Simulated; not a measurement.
The cell is COD entry 9006285, as deposited and not checked against the literature; nothing was relaxed. The listed cell was then made from it by scaling, straining or moving an atom.

An input for SiO2: DFT, PBEsol, all-electron PAW with datasets made for the crystal, scalar-relativistic.

Command: `dft run input.yaml --threads 2 --pin off --max-ram 8192MiB --backend cpu --events-out ev --progress --plain --runs-dir out` The run took 57 s on 2 threads of Arm Neoverse V2, with other jobs on the host, peak memory 1.7 GiB.

```yaml
crystal:
  lattice:
    - [-2.28227925, 2.39459925, 3.744]
    - [2.39459925, -2.28227925, 3.744]
    - [2.35350075, 2.35350075, -3.6727785]
  atoms:
    - { symbol: Si, position: [0.0, 0.0, 0.0] }
    - { symbol: Si, position: [0.75, 0.25, 0.5] }
    - { symbol: O, position: [0.99838, 0.625, 0.87338] }
    - { symbol: O, position: [0.375, 0.24838, 0.37338] }
    - { symbol: O, position: [0.75162, 0.125, 0.12662] }
    - { symbol: O, position: [0.875, 0.00162, 0.62662] }
kpoints:
  mp_grid: { grid: [7, 7, 7] }
scf:
  occupations: { method: fermi_dirac, width: 0.03 }
hamiltonian:
  xc: pbesol
  pseudopotentials: { kind: all_electron, datasets: crystal }
output:
  forces: true
  stress: true
  eigenvalues: true
  efg: { contact_densities: true }
```

Set-up and iterations as logged by the program (the results part is left out, to be predicted):

```
hamiltonian.pseudopotentials.datasets: crystal makes datasets for this crystal and solves the spheres of its atoms anew in each pass: cutoff 580.0 eV, the density's 2320.0 eV; for an error of 0.50 meV an atom under PBE, 3.0 meV for the cell; an energy difference from a run of another recipe may be off by several times the error for the cell, under r2SCAN by more, where some 0.1 meV an atom stays at smaller errors; O in spheres of 0.836 Å, 6 of its electrons in bands; Si in spheres of 0.757 Å, 4 of its electrons in bands, 8 on its site; only band paths and densities of states list, in semicore columns, the levels of the semicore shells that are solved separately: 2s of Si, 2p of Si
Engine: dft
Pseudopotentials: kind: all_electron
Pseudopotential: Si, paw, valence charge 12, recommended cutoff 580 eV (normal), Koelling and Harmon's equation, gaussian nucleus
Pseudopotential: O, paw, valence charge 6, recommended cutoff 580 eV (normal), Koelling and Harmon's equation, gaussian nucleus
Functional definition: PBEsol
  exchange = pbesol_x
  correlation = pbesol_c
Crystal: 6 atoms, lattice volume = 84.350 Å³
Basis set: ecut = 580 eV, 2671 PW (Γ), exchange–correlation on 80×80×80 points (8 copies of the dense FFT grid, shifted against one another)
Bands: 22, of which v1, the nominal top of the filled ones, is band 16 counted from 1 (15 counted from 0)
Symmetry: 2 space group operations
Space group: Cc (ITA 9), of the structure as read, at distance tolerance 4.4e-5 Å
k-points: 100 of 343 (time reversal used)
Non-local potential: Si, projectors of the file, l = 0: 1, l = 1: 1
Non-local potential: O, projectors of the file, l = 0: 1, l = 1: 1
PAW form: soft (Blöchl's): semilocal exchange-correlation on the pseudo side does not see the compensation charge
PAW one-centre angular grid: Si, 110 points (default); XC on its mesh's 1803 points in the sphere
PAW one-centre angular grid: O, 110 points (default); XC on its mesh's 1885 points in the sphere
Initial density: superposition of atomic densities (neutral atoms: chi_scale 0, normalization atom)
Initial wavefunctions: pseudopotential atomic-orbital guess
Functional: x = pbesol(κ = 0.804, μ = 0.12345679012345678), c = pbesol(β = 0.046)
iter 1 solved again at ethr=6.04e-2 eV; its pass at ethr=1.00e-1 eV (dr2=1.93e1 eV) is discarded
SCF iter   1: F=—  HF=-23935.277093 eV  |F-HF|=—  |Δ(HF+E_count)|=         —  Δρ=1.60e-1  dr2=1.89e1  ethr=6.04e-2  ⟨swp⟩=2.0  Hψ=12883  notcnv=0
SCF iter   2: F=—  HF=-23930.472211 eV  |F-HF|=—  |Δ(HF+E_count)|=    4.80e0  Δρ=8.01e-2  dr2=2.34e0  ethr=5.90e-2  ⟨swp⟩=3.4  Hψ=6468  notcnv=0
iter 3 solved again at ethr=5.16e-4 eV; its pass at ethr=7.30e-3 eV (dr2=1.65e-1 eV) is discarded
SCF iter   3: F=—  HF=-23929.837920 eV  |F-HF|=—  |Δ(HF+E_count)|=   6.34e-1  Δρ=2.02e-2  dr2=1.65e-1  ethr=5.16e-4  ⟨swp⟩=2.9  Hψ=10398  notcnv=0  defer=34
SCF iter   4: F=—  HF=-23929.848871 eV  |F-HF|=—  |Δ(HF+E_count)|=   1.10e-2  Δρ=4.81e-3  dr2=1.52e-2  ethr=5.15e-4  ⟨swp⟩=3.0  Hψ=4528  notcnv=0  defer=44
SCF iter   5: F=—  HF=-23929.846822 eV  |F-HF|=—  |Δ(HF+E_count)|=   2.05e-3  Δρ=9.47e-4  dr2=5.12e-4  ethr=4.75e-5  ⟨swp⟩=4.4  Hψ=6279  notcnv=0  defer=40
SCF iter   6: F=—  HF=-23929.846795 eV  |F-HF|=—  |Δ(HF+E_count)|=   2.68e-5  Δρ=3.93e-4  dr2=6.04e-5  ethr=1.60e-6  ⟨swp⟩=3.2  Hψ=5914  notcnv=0  defer=18
SCF iter   7: F=—  HF=-23929.846843 eV  |F-HF|=—  |Δ(HF+E_count)|=   4.80e-5  Δρ=1.25e-4  dr2=8.87e-6  ethr=1.89e-7  ⟨swp⟩=3.1  Hψ=5160  notcnv=0  defer=9
SCF iter   8: F=—  HF=-23929.846852 eV  |F-HF|=—  |Δ(HF+E_count)|=   8.76e-6  Δρ=3.72e-5  dr2=8.77e-7  ethr=2.77e-8  ⟨swp⟩=3.1  Hψ=4948  notcnv=0  defer=5
SCF iter   9: F=-23929.846851 eV  HF=-23929.846851 eV  |F-HF|=2.77e-8  |Δ(HF+E_count)|=   1.97e-7  Δρ=7.38e-6  dr2=3.75e-8  ethr=2.74e-9  ⟨swp⟩=3.0  Hψ=4346  notcnv=0  defer=4
```

**Question.** What pressure will this run report?

**Answer.** 1.44 GPa (positive in compression).

**Question.** How large will the largest force be?

**Answer.** 1.517 eV/Å.
